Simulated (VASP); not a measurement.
# VO2 (C2/m) in VASP: settings compared

Aim: see how the results for VO2 move with the level of theory and the settings. Levels: PBE, PBEsol. Tasks: equation of state.

Program: VASP 6.6.1. These are calculated values, not measurements. Logs are shortened: lines on timing, memory, paths and dates and some standing lists are left out, and cuts for length are marked.

## (1) The crystal as given

It takes space group C2/m (No. 12, monoclinic). The conventional cell has a = 5.024 Å, b = 3.067 Å, c = 5.048 Å, α = 90.00°, β = 107.92°, γ = 90.00°. V (site symmetry 2/m) has 6 O at 1.89 to 2.02 Å as nearest neighbours. Around O (site symmetry m) lie 3 V at 1.89 to 2.02 Å.

The cell comes from a database or a generator and needn't be the stable form of this composition.

## (2) Equation of state, PBE, collinear spin, ferromagnetic start, 11.60 Å³/atom (volume scaled by 0.94)

The input, INCAR:

```
PREC = Accurate
ENCUT = 520
EDIFF = 1E-7
ISMEAR = -1
SIGMA = 0.05
LREAL = False
LASPH = True
NELM = 100
ALGO = Normal
ISIF = 2
LWAVE = False
LCHARG = False
ISPIN = 2
MAGMOM = 2 0 0
LORBIT = 11
LMAXMIX = 4
GGA = PE
NBANDS = 24
```

The input, KPOINTS:

```
regular mesh
0
Gamma
  10 10 6
```

The input, POSCAR:

```
VO2
1.0
    2.4607937741     -1.5022903176      0.0000000000
    2.4607937741      1.5022903176      0.0000000000
   -1.5212071049      0.0000000000      4.7051764054
V O
1 2
Direct
    0.0000000000      0.0000000000      0.0000000000
    0.2616710000      0.2616710000      0.7989200000
    0.7383290000      0.7383290000      0.2010800000
```

Potentials or basis: VASP PAW PBE potentials, release 64 (V_sv, O).

The run is started by

```console
$ cat potpaw_PBE.64/V_sv/POTCAR potpaw_PBE.64/O/POTCAR > POTCAR
$ mpirun -np 1 vasp_std > vasp.out
```

OUTCAR:

```text
PREC = Accurate
   ENCUT = 520
   EDIFF = 1E-7
   ISMEAR = -1
   LREAL = False
   LASPH = True
   NELM = 100
   ISIF = 2
   ISPIN = 2
   LORBIT = 11
   GGA = PE

 Found    172 irreducible k-points:

 Following reciprocal coordinates:
            Coordinates               Weight
  0.000000  0.000000  0.000000      1.000000
  0.100000 -0.000000  0.000000      4.000000
  0.200000 -0.000000  0.000000      4.000000
  0.300000  0.000000  0.000000      4.000000
  0.400000  0.000000 -0.000000      4.000000
  0.500000  0.000000  0.000000      2.000000
   k-points           NKPTS =    172   k-points in BZ     NKDIM =    172   number of bands    NBANDS=     24
   number of dos      NEDOS =    301   number of ions     NIONS =      3
   total plane-waves  NPLWV =  23040
   dimension x,y,z NGX =    24 NGY =   24 NGZ =   40
   dimension x,y,z NGXF=    48 NGYF=   48 NGZF=   80
   ions per type =               1   2
   NGX,Y,Z   is equivalent  to a cutoff of  13.84, 13.84, 13.45 a.u.
   NGXF,Y,Z  is equivalent  to a cutoff of  27.68, 27.68, 26.90 a.u.
 SYSTEM =  unknown system
   PREC   = accura    normal or accurate (medium, high low for compatibility)
   ISTART =      0    job   : 0-new  1-cont  2-samecut
   ICHARG =      2    charge: 1-file 2-atom 10-const
   ISPIN  =      2    spin polarized calculation?
   LNONCOLLINEAR =      F non collinear calculations
   LSORBIT =      F    spin-orbit coupling
   LASPH  =      T    aspherical Exc in radial PAW
   ENCUT  =  520.0 eV  38.22 Ry    6.18 a.u.   5.36  5.36  9.19*2*pi/ulx,y,z
   NELM   =    100;   NELMIN=  2; NELMDL= -5     # of ELM steps
   EDIFF  = 0.1E-06   stopping-criterion for ELM
   LREAL  =      F    real-space projection
   EDIFFG = 0.1E-05   stopping-criterion for IOM
   NSW    =      0    number of steps for IOM
   IBRION =     -1    ionic relax: 0-MD 1-quasi-New 2-CG
   NFREE  =      0    steps in history (QN), initial steepest desc. (CG)
   ISIF   =      2    stress and relaxation
   ISYM   =      2    0-nonsym 1-usesym 2-fastsym
   POTIM  = 0.5000    time-step for ionic-motion
   TEBEG  =    0.0;   TEEND  =   0.0 temperature during run
   PSTRESS=    0.0 pullay stress
   NELECT =      25.0000    total number of electrons
   NUPDOWN=      -1.0000    fix difference up-down
   EMIN   =  10.00;   EMAX   =-10.00  energy-range for DOS
   EFERMI =   0.00;   METHOD = LEGACY
   ISMEAR =    -1;   SIGMA  =   0.05  broadening in eV -4-tet -1-fermi 0-gaus
   EFERMI_NEDOS =   21; number of points for ismear=-14 and -15
   IALGO  =     38    algorithm
   IMIX   =      4    mixing-type and parameters
     AMIX     =   0.40;   BMIX     =  1.00
     AMIX_MAG =   1.60;   BMIX_MAG =  1.00
  volume/ion in A,a.u.               =      11.60        78.25
  Fermi-wavevector in a.u.,A,eV,Ry     =   1.466369  2.771035 29.255751  2.150237
  Thomas-Fermi vector in A             =   2.582114
   LORBIT       =     11    0 simple, 1 ext, 2 COOP (PROOUT), +10 PAW based schemes
   GGA     = PE    functional components
   LHFCALC =     F    Hartree Fock is set to
   AEXX    =    0.0000 exact exchange contribution
   IVDW    =     0    specifies the selected vdW correction
   LEPSILON=     F    determine dielectric tensor
   LRPA    =     F    only Hartree local field effects (RPA)
 spin polarized calculation
  energy-cutoff  :      520.00
  volume of cell :       34.79
 maximum number of plane-waves:       953
 NGX is ok and might be reduce to    24
   NGX = 11   NGY = 11   NGZ = 19

 number of electron      25.0000006 magnetization       0.9999418

 Free energy of the ion-electron system (eV)
  ---------------------------------------------------
  ext. energy  EPLUGINS =         0.00000000
  ---------------------------------------------------
  free energy    TOTEN  =       -25.44568575 eV

  energy without entropy =      -25.42999509  energy(sigma->0) =      -25.43784042

 E-fermi :   4.4184     XC(G=0): -10.5128

 val. band max:        4.4176324572   @ k =   0.4000   0.1000   0.0000
 cond. band min:       4.4187786678   @ k =   0.3000   0.1000   0.0000
 fundamental gap:      0.0011462106
 Fermi energy:         4.4184102684

 spin component 1

 k-point     1 :       0.0000    0.0000    0.0000
  band No.  band energies     occupation
      1     -61.7182      1.00000
      2     -35.5529      1.00000
      3     -35.3883      1.00000
      4     -35.3679      1.00000
      5     -15.6805      1.00000
      6     -13.5394      1.00000
[... 16 lines left out ...]
     23      24.2469      0.00000
     24      26.5173      0.00000

 k-point     2 :       0.1000   -0.0000    0.0000
  band No.  band energies     occupation
      1     -61.7138      1.00000
      2     -35.5593      1.00000
      3     -35.4037      1.00000
      4     -35.3839      1.00000
      5     -15.5565      1.00000
      6     -13.5976      1.00000
[... 16 lines left out ...]
     23      24.2807      0.00000
     24      26.5954      0.00000

 k-point     3 :       0.2000   -0.0000    0.0000
  band No.  band energies     occupation
      1     -61.7022      1.00000
      2     -35.6005      1.00000
      3     -35.4537      1.00000
      4     -35.3900      1.00000
      5     -15.2287      1.00000
      6     -13.7419      1.00000
[... 16 lines left out ...]
     23      24.9434      0.00000
     24      25.9922      0.00000

 k-point     4 :       0.3000    0.0000    0.0000
  band No.  band energies     occupation
      1     -61.6878      1.00000
      2     -35.6941      1.00000
      3     -35.4812      1.00000
      4     -35.3872      1.00000
      5     -14.8303      1.00000
      6     -13.8874      1.00000
[... 16 lines left out ...]
     23      24.0607      0.00000
     24      25.4352      0.00000

 k-point     5 :       0.4000    0.0000   -0.0000
  band No.  band energies     occupation
      1     -61.6761      1.00000
      2     -35.7824      1.00000
      3     -35.4947      1.00000
      4     -35.3792      1.00000
      5     -14.5697      1.00000
      6     -13.9176      1.00000
[... 16 lines left out ...]
     23      22.3210      0.00000
     24      25.2029      0.00000

 k-point     6 :       0.5000    0.0000    0.0000
  band No.  band energies     occupation
      1     -61.6717      1.00000
      2     -35.8170      1.00000
      3     -35.4996      1.00000
      4     -35.3751      1.00000
      5     -14.5139      1.00000
      6     -13.8782      1.00000
[... 16 lines left out ...]
     23      21.4011      0.00000
     24      25.1002      0.00000

 [... further k-points ...]

 spin component 2

 k-point     1 :       0.0000    0.0000    0.0000
  band No.  band energies     occupation
      1     -60.6533      1.00000
      2     -34.7878      1.00000
      3     -34.2414      1.00000
      4     -34.1223      1.00000
      5     -15.6848      1.00000
      6     -13.5712      1.00000
[... 16 lines left out ...]
     23      24.6152      0.00000
     24      26.7381      0.00000

 k-point     2 :       0.1000   -0.0000    0.0000
  band No.  band energies     occupation
      1     -60.6487      1.00000
      2     -34.8032      1.00000
      3     -34.2689      1.00000
      4     -34.1190      1.00000
      5     -15.5613      1.00000
      6     -13.6297      1.00000
[... 16 lines left out ...]
     23      24.6324      0.00000
     24      26.8932      0.00000

 k-point     3 :       0.2000   -0.0000    0.0000
  band No.  band energies     occupation
      1     -60.6365      1.00000
      2     -34.8495      1.00000
      3     -34.3356      1.00000
      4     -34.1083      1.00000
      5     -15.2355      1.00000
      6     -13.7744      1.00000
[... 16 lines left out ...]
     23      25.2864      0.00000
     24      26.2660      0.00000

 k-point     4 :       0.3000    0.0000    0.0000
  band No.  band energies     occupation
      1     -60.6215      1.00000
      2     -34.9189      1.00000
      3     -34.4056      1.00000
      4     -34.0926      1.00000
      5     -14.8431      1.00000
      6     -13.9187      1.00000
[... 16 lines left out ...]
     23      24.3503      0.00000
     24      25.7963      0.00000

 k-point     5 :       0.4000    0.0000   -0.0000
  band No.  band energies     occupation
      1     -60.6093      1.00000
      2     -34.9840      1.00000
      3     -34.4524      1.00000
      4     -34.0786      1.00000
      5     -14.5938      1.00000
      6     -13.9430      1.00000
[... 16 lines left out ...]
     23      22.6425      0.00000
     24      25.5121      0.00000

 k-point     6 :       0.5000    0.0000    0.0000
  band No.  band energies     occupation
      1     -60.6046      1.00000
      2     -35.0108      1.00000
      3     -34.4683      1.00000
      4     -34.0729      1.00000
      5     -14.5437      1.00000
      6     -13.9004      1.00000
[... 16 lines left out ...]
     23      21.7546      0.00000
     24      25.4123      0.00000

 [... further k-points ...]

------------------------ aborting loop because EDIFF is reached ----------------------------------------

  FORCE on cell =-STRESS in cart. coord.  units (eV):
  Direction    XX          YY          ZZ          XY          YZ          ZX
  --------------------------------------------------------------------------------------
  -------------------------------------------------------------------------------------
  Total        1.8505623      0.1074142      1.2203253      0.0000000      0.0000000     -0.8997130
  in kB       85.2274137      4.9469454     56.2019262      0.0000000      0.0000000    -41.4361701
  external PRESSURE =      48.7920951 kB  Pullay stress =       0.0000000 kB

 VOLUME and BASIS-vectors are now :
 -----------------------------------------------------------------------------
  energy-cutoff  :      520.00
  volume of cell :       34.79
      direct lattice vectors                 reciprocal lattice vectors
     2.460793774 -1.502290318  0.000000000     0.203186470 -0.332825150  0.065691204
     2.460793774  1.502290318  0.000000000     0.203186470  0.332825150  0.065691204
    -1.521207105  0.000000000  4.705176405     0.000000000  0.000000000  0.212531883

 POSITION                                       TOTAL-FORCE (eV/Angst)
 -----------------------------------------------------------------------------------
      0.00000      0.00000      0.00000         0.000000      0.000000      0.000000
      0.07251      0.00000      3.75906         0.485570      0.000000     -0.509305
      3.32787      0.00000      0.94612        -0.485570      0.000000      0.509305
 -----------------------------------------------------------------------------------
    total drift:                                0.000000      0.000000     -0.000000

  FREE ENERGIE OF THE ION-ELECTRON SYSTEM (eV)
  ---------------------------------------------------
  free  energy   TOTEN  =       -25.4456857467 eV

  energy  without entropy=      -25.4299950862  energy(sigma->0) =      -25.43784042

 total charge

# of ion       s       p       d       tot
------------------------------------------
    1        2.279   6.341   2.965  11.586
    2        1.581   3.451   0.000   5.032
    3        1.581   3.451   0.000   5.032
--------------------------------------------------
tot          5.441  13.244   2.965  21.650

 magnetization (x)

# of ion       s       p       d       tot
------------------------------------------
    1        0.013   0.007   0.994   1.014
    2       -0.001  -0.034   0.000  -0.035
    3       -0.001  -0.034   0.000  -0.035
--------------------------------------------------
tot          0.012  -0.061   0.994   0.945
```

Run time: 3 min. Hardware: 1 thread of Intel Xeon Platinum 8488C (Sapphire Rapids), shared host; peak memory 0.33 GiB.

What came out:

| Item | Value |
| --- | --- |
| Free energy | -25.4457 eV |
| Pressure | 4.9 GPa |
| Largest force | 0.704 eV/Å |
| Band gap on the k mesh | none (metal or under the smearing width) |
| Net moment | 1.00 μB per cell |
| Site moments | V +1.01; O -0.04 μB |
| Valence electrons inside the program's atomic spheres | V 11.59; O 5.03 |

Caveat: semilocal functionals often make such compounds metallic where correlation or magnetic order opens a gap, which also shifts bond lengths.

## (3) Equation of state, PBE, collinear spin, ferromagnetic start, 11.84 Å³/atom (volume scaled by 0.96)

The input, INCAR:

```
PREC     = Accurate       # precision mode
ENCUT    = 520            # plane-wave cutoff, eV
EDIFF    = 1E-7           # SCF threshold, eV
ISMEAR   = -1             # smearing method
SIGMA    = 0.05           # smearing width, eV
LREAL    = F              # projectors in reciprocal space
LASPH    = T              # aspherical terms in the spheres
NELM     = 150            # most SCF steps
ALGO     = Normal         # electronic algorithm
ISIF     = 2              # what is computed and relaxed
LWAVE    = F              # write WAVECAR
LCHARG   = F              # write CHGCAR
ISPIN    = 2              # spin polarisation
MAGMOM   = 2 0 0          # initial moments
LORBIT   = 11             # projections on sites
LMAXMIX  = 4              # l up to which the mixer works
GGA      = PE             # functional
NBANDS   = 24             # bands
```

The input, KPOINTS:

```
Automatic mesh
0
Gamma
  10 10 6
```

The input, POSCAR:

```
VO2
1.0
    2.4781238786     -1.5128701754      0.0000000000
    2.4781238786      1.5128701754      0.0000000000
   -1.5319201840      0.0000000000      4.7383125422
V O
1 2
Direct
    0.0000000000      0.0000000000      0.0000000000
    0.2616710000      0.2616710000      0.7989200000
    0.7383290000      0.7383290000      0.2010800000
```

Potentials or basis: VASP PAW PBE potentials, release 64 (V_sv, O).

The run is started by

```console
$ cat potpaw_PBE.64/V_sv/POTCAR potpaw_PBE.64/O/POTCAR > POTCAR
$ mpirun -np 1 vasp_std > vasp.out
```

It took 3 min on 1 thread of Intel Xeon Platinum 8488C (Sapphire Rapids), shared host; peak memory 0.33 GiB.

The run converged. Its results:

```yaml
Free_energy: -25.4594 eV
Pressure: 0.6 GPa
Largest_force: 0.431 eV/Å
Band_gap_on_the_k_mesh: none (metal or under the smearing width)
Net_moment: 1.00 μB per cell
Site_moments: V +1.02; O -0.04 μB
Valence_electrons_inside_the_program's_atomic_spheres: V 11.54; O 5.02
```

Caveat: semilocal functionals often make such compounds metallic where correlation or magnetic order opens a gap, which also shifts bond lengths.

## (4) Equation of state, PBE, collinear spin, ferromagnetic start, 12.09 Å³/atom (volume scaled by 0.98)

The input, INCAR:

```
PREC = Accurate ; ENCUT = 520
EDIFF = 1E-7 ; ISMEAR = -1
SIGMA = 0.05 ; LREAL = False
LASPH = True ; NELM = 100
ALGO = Normal ; ISIF = 2
LWAVE = False ; LCHARG = False
ISPIN = 2 ; MAGMOM = 2 0 0
LORBIT = 11 ; LMAXMIX = 4
GGA = PE ; NBANDS = 24
```

KPOINTS is that of step 3.

The input, POSCAR:

```
VO2
1.0
    2.4952149282     -1.5233040926      0.0000000000
    2.4952149282      1.5233040926      0.0000000000
   -1.5424854846      0.0000000000      4.7709915924
V O
1 2
Direct
    0.0000000000      0.0000000000      0.0000000000
    0.2616710000      0.2616710000      0.7989200000
    0.7383290000      0.7383290000      0.2010800000
```

The run is started by

```console
$ cat potpaw_PBE.64/V_sv/POTCAR potpaw_PBE.64/O/POTCAR > POTCAR
$ mpirun -np 1 vasp_std > vasp.out
```

Run time: 2.7 min. Hardware: 1 thread of Intel Xeon Platinum 8488C (Sapphire Rapids), shared host; peak memory 0.33 GiB.

It converged, with:

```
Free energy                                           : -25.4545 eV
Pressure                                              : -3.2 GPa
Largest force                                         : 0.331 eV/Å
Band gap on the k mesh                                : none (metal or under the smearing width)
Net moment                                            : 1.00 μB per cell
Site moments                                          : V +1.03; O -0.04 μB
Valence electrons inside the program's atomic spheres : V 11.49; O 5.01
```

Caveat: semilocal functionals often make such compounds metallic where correlation or magnetic order opens a gap, which also shifts bond lengths.

## (5) Equation of state, PBE, collinear spin, ferromagnetic start, 12.58 Å³/atom (volume scaled by 1.02)

The input, INCAR:

```
SYSTEM = VO2
PREC = Accurate ; ENCUT = 520
EDIFF = 1E-7 ; ISMEAR = -1
SIGMA = 0.05 ; LREAL = .False.
LASPH = .True. ; NELM = 150
ALGO = Normal ; ISIF = 2
LWAVE = .False. ; LCHARG = .False.
ISPIN = 2 ; MAGMOM = 2 0 0
LORBIT = 11 ; LMAXMIX = 4
GGA = PE ; NBANDS = 24
```

The input, KPOINTS:

```
regular mesh
0
Gamma
  10 10 6
  0 0 0
```

The input, POSCAR:

```
VO2
1.0
    2.5287117431     -1.5437535675      0.0000000000
    2.5287117431      1.5437535675      0.0000000000
   -1.5631924587      0.0000000000      4.8350393906
V O
1 2
Direct
    0.0000000000      0.0000000000      0.0000000000
    0.2616710000      0.2616710000      0.7989200000
    0.7383290000      0.7383290000      0.2010800000
```

The run is started by

```console
$ cat potpaw_PBE.64/V_sv/POTCAR potpaw_PBE.64/O/POTCAR > POTCAR
$ mpirun -np 1 vasp_std > vasp.out
```

Wall time 3.4 min (1 thread of Intel Xeon Platinum 8488C (Sapphire Rapids), shared host); peak memory 0.34 GiB.

Results (log left out):

- Free energy: -25.3967 eV
- Pressure: -9.6 GPa
- Largest force: 0.681 eV/Å
- Band gap on the k mesh: none (metal or under the smearing width)
- Net moment: 1.00 μB per cell
- Site moments: V +1.04; O -0.05 μB
- Valence electrons inside the program's atomic spheres: V 11.40; O 4.99

Caveat: semilocal functionals often make such compounds metallic where correlation or magnetic order opens a gap, which also shifts bond lengths.

## (6) Equation of state, PBE, collinear spin, ferromagnetic start, 12.83 Å³/atom (volume scaled by 1.04)

The input, INCAR:

```
PREC = Accurate
ENCUT = 520
EDIFF = 1E-7
ISMEAR = -1
SIGMA = 0.05
LREAL = F
LASPH = T
NELM = 120
ALGO = Normal
ISIF = 2
LWAVE = F
LCHARG = F
ISPIN = 2
MAGMOM = 2 0 0
LORBIT = 11
LMAXMIX = 4
GGA = PE
NBANDS = 24
```

The input, KPOINTS:

```
Automatic mesh
0
Gamma
  10 10 6
```

The input, POSCAR:

```
VO2
1.0
    2.5451324094     -1.5537782222      0.0000000000
    2.5451324094      1.5537782222      0.0000000000
   -1.5733433435      0.0000000000      4.8664366301
V O
1 2
Direct
    0.0000000000      0.0000000000      0.0000000000
    0.2616710000      0.2616710000      0.7989200000
    0.7383290000      0.7383290000      0.2010800000
```

Potentials or basis: VASP PAW PBE potentials, release 64 (V_sv, O).

The run is started by

```console
$ cat potpaw_PBE.64/V_sv/POTCAR potpaw_PBE.64/O/POTCAR > POTCAR
$ mpirun -np 1 vasp_std > vasp.out
```

It took 3.5 min on 1 thread of Intel Xeon Platinum 8488C (Sapphire Rapids), shared host; peak memory 0.34 GiB.

Results (log left out):

* Free energy: -25.3471 eV
* Pressure: -12.3 GPa
* Largest force: 0.905 eV/Å
* Band gap on the k mesh: none (metal or under the smearing width)
* Net moment: 1.00 μB per cell
* Site moments: V +1.05; O -0.05 μB
* Valence electrons inside the program's atomic spheres: V 11.36; O 4.97

Caveat: semilocal functionals often make such compounds metallic where correlation or magnetic order opens a gap, which also shifts bond lengths.

(Part 1 of 2 ends here.)
